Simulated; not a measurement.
# NaTiO2: magnetic states

This session on NaTiO2 sets out to test the held total moment.

Method: DFT PBE, scalar-relativistic, plane waves, PAW.

2 further runs of the same task are left out: 1 that didn't finish, 1 set aside as unsound or not needed.

## 1. Starting point

It takes space group R-3m (No. 166, trigonal). The conventional cell has a = 3.013 Å, b = 3.013 Å, c = 16.197 Å, α = 90.00°, β = 90.00°, γ = 120.00°. Na (site symmetry -3m) has 6 O at 2.35 Å as nearest neighbours. Ti (site symmetry -3m) is surrounded by 6 O at 2.07 Å. O (site symmetry 3m) is surrounded by 3 Ti at 2.07 Å and 3 Na at 2.35 Å.

As a file:

```cif
data_structure
_symmetry_space_group_name_H-M 'P 1'
_symmetry_Int_Tables_number 1
_cell_length_a 5.6724
_cell_length_b 5.6724
_cell_length_c 5.6724
_cell_angle_alpha 30.805
_cell_angle_beta 30.805
_cell_angle_gamma 30.805
_cell_volume 42.45
loop_
_atom_site_label
_atom_site_type_symbol
_atom_site_fract_x
_atom_site_fract_y
_atom_site_fract_z
_atom_site_occupancy
Na1 Na 0.00000 0.00000 0.00000 1
Ti1 Ti 0.50000 0.50000 0.50000 1
O1 O 0.76380 0.76380 0.76380 1
O2 O 0.23620 0.23620 0.23620 1
```

Source of the structure: the Materials Project (structure only). It is taken as it stands there.

## 2. The base input

input.yaml reads:

```yaml
crystal:
  lattice:
    - [1.50659145, 0.8698309792, 5.3990454898]
    - [-1.50659145, 0.8698309792, 5.3990454898]
    - [0.0, -1.7396619585, 5.3990454898]
  atoms:
    - { symbol: Na, position: [0.0, 0.0, 0.0] }
    - { symbol: Ti, position: [0.5, 0.5, 0.5], spin: 0.48 }
    - { symbol: O, position: [0.76380361, 0.76380361, 0.76380361] }
    - { symbol: O, position: [0.23619639, 0.23619639, 0.23619639] }
basis:
  ecutwfc: 420
kpoints:
  mp_grid: { grid: [18, 18, 18] }
hamiltonian:
  xc: pbe
scf:
  occupations: { method: gaussian, width: 0.1 }
output:
  forces: true
  stress: true
  eigenvalues: true
  populations: true
magnetization:
  spin_polarized: true
```

It was run beforehand and gave: -1281.4379 eV/atom at zero smearing, pressure 2.57 GPa, largest force 0.077 eV/Å, no gap on the mesh, site moments Ti +0.44 μB, in 16 SCF cycles and 88 s.

## 3. Held total moment: 0 μB

input.yaml reads:

```yaml
crystal:
  lattice:
    - [1.50659145, 0.8698309792, 5.3990454898]
    - [-1.50659145, 0.8698309792, 5.3990454898]
    - [0.0, -1.7396619585, 5.3990454898]
  atoms:
    - { symbol: Na, position: [0.0, 0.0, 0.0] }
    - { symbol: Ti, position: [0.5, 0.5, 0.5] }
    - { symbol: O, position: [0.76380361, 0.76380361, 0.76380361] }
    - { symbol: O, position: [0.23619639, 0.23619639, 0.23619639] }
basis:
  ecutwfc: 420
kpoints:
  mp_grid: { grid: [18, 18, 18] }
hamiltonian:
  xc: pbe
scf:
  occupations: { method: gaussian, width: 0.1 }
  lower_state_search: "off"
output:
  forces: true
  stress: true
  eigenvalues: true
magnetization:
  spin_polarized: true
  initial_magnetization: 0.0
  spin_locking: { lock_magnetization: hard }
```

Run with:

```
$ dft run input.yaml --threads 1 --pin off --max-ram 2560MiB --backend cpu --events-out ev --progress --plain --runs-dir out
```

## 4. Held total moment set to 0.25 μB

Edit input.yaml of step 3 so:

```diff
@@ -25,3 +25,3 @@
   spin_polarized: true
-  initial_magnetization: 0.0
+  initial_magnetization: 0.25
   spin_locking: { lock_magnetization: hard }
```

## 5. Held total moment: 0.5 μB

Edit input.yaml of step 4 so:

```diff
@@ -25,3 +25,3 @@
   spin_polarized: true
-  initial_magnetization: 0.25
+  initial_magnetization: 0.5
   spin_locking: { lock_magnetization: hard }
```

## 6. Held total moment: 0.75 μB

Edit input.yaml of step 5 so:

```diff
@@ -25,3 +25,3 @@
   spin_polarized: true
-  initial_magnetization: 0.5
+  initial_magnetization: 0.75
   spin_locking: { lock_magnetization: hard }
```

## 7. Held total moment: 1 μB

Edit input.yaml of step 6 so:

```diff
@@ -25,3 +25,3 @@
   spin_polarized: true
-  initial_magnetization: 0.75
+  initial_magnetization: 1.0
   spin_locking: { lock_magnetization: hard }
```

## 8. Held total moment set to 1.25 μB

Edit input.yaml of step 7 so:

```diff
@@ -25,3 +25,3 @@
   spin_polarized: true
-  initial_magnetization: 1.0
+  initial_magnetization: 1.25
   spin_locking: { lock_magnetization: hard }
```

## 9. Held total moment: 1.5 μB

Edit input.yaml of step 8 so:

```diff
@@ -25,3 +25,3 @@
   spin_polarized: true
-  initial_magnetization: 1.25
+  initial_magnetization: 1.5
   spin_locking: { lock_magnetization: hard }
```

## 10. Held total moment set to 1.75 μB

Edit input.yaml of step 9 so:

```diff
@@ -25,3 +25,3 @@
   spin_polarized: true
-  initial_magnetization: 1.5
+  initial_magnetization: 1.75
   spin_locking: { lock_magnetization: hard }
```

## 11. Held total moment: 2 μB

Edit input.yaml of step 10 so:

```diff
@@ -25,3 +25,3 @@
   spin_polarized: true
-  initial_magnetization: 1.75
+  initial_magnetization: 2.0
   spin_locking: { lock_magnetization: hard }
```

(Steps that only read results are left out.)

Q: Predict the outcome of the series: the values and the trend.

As calculated:

| quantity | value |
| --- | --- |
| held moment of lowest energy | 0.75 μB/cell |

In words: The energy is lowest at 0.75 μB per cell on this grid, 1.48 meV/atom under the state without net moment. The pressure climbs by 9.9 GPa from the first to the last point: a larger moment wants a larger cell.

Run times: 10 of the runs behind this (PBE single point; inputs of 4 atoms) needed 25 to 88 s of wall time each (median 50 s), on one thread of Arm Neoverse V2. The hosts were shared, and the program was a development build.
